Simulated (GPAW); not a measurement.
Crystal: TiS2.

```
CELL_PARAMETERS angstrom
3.41200 0.00000 0.00000
-1.70600 2.95488 0.00000
0.00000 0.00000 5.69500
ATOMIC_POSITIONS crystal
Ti 0.00000 0.00000 0.00000
S 0.66667 0.33333 0.75000
S 0.33333 0.66667 0.25000
```

| Property | Result |
| --- | --- |
| Program | GPAW 26.7.0 |
| Task | relaxation of cell and atoms |
| Functional | revPBE |
| Potentials or basis | the program's PAW data sets (release 1.2.1) made for this functional |
| Cutoff | 600 eV |
| Basis | pw |
| k mesh | 9 × 9 × 5 |
| Occupations | fermi-dirac, width 0.05 eV |
| Spin | no spin polarisation |

At the start: pressure 2.4 GPa; volume 19.14 Å³/atom.

Q: How do energy, volume and symmetry change on relaxing?

A: Over 14 steps the energy falls by 44.9 meV/atom and the volume is 24.59 Å³/atom (+28.5 %); space group P-3m1 (No. 164, to 0.05 Å).

Step by step:
```csv
step,energy change (eV),largest force (eV/Å),pressure (GPa),volume (Å³)
1,0.0000,0.0451,2.44,57.42
2,-0.0042,0.0859,2.06,57.66
3,-0.0235,0.3210,-0.30,59.49
4,-0.0291,0.3348,-0.69,60.08
5,-0.0505,0.2516,-1.40,62.36
6,-0.0622,0.0878,-1.10,63.65
7,-0.0682,0.0666,-0.44,64.14
8,-0.0722,0.1593,0.15,64.22
9,-0.0800,0.2565,0.97,64.40
10,-0.0924,0.2884,1.59,65.13
11,-0.1093,0.1998,1.52,67.03
12,-0.1233,0.0639,0.79,69.79
13,-0.1317,0.0082,0.22,72.41
14,-0.1347,0.0037,0.03,73.77
```

Final structure:
```
Ti S
1.0
     3.44367    0.00000    0.00000
    -1.72184    2.98231    0.00000
     0.00000    0.00000    7.18325
Ti S
1 2
Cartesian
  0.0000 0.0000 0.0000
  1.7218 0.9941 5.7618
  0.0000 1.9882 1.4215
```

Caveat: the real-space grid changes only in steps as the cell moves; the volume moved by over 15 % at a fixed basis, so the end points are rough; this functional lacks dispersion, which binds the layers, so the pressure and a relaxed spacing across them are unreliable, and here the layers came unbound; the volume moved by +28 % from the deposited cell, more than functionals usually miss.

Timing: the revPBE cell relaxation behind this (3 atoms in its input) took 11 min (wall time) on one thread of Arm Neoverse V1. The host was shared with other jobs, which can slow a run.
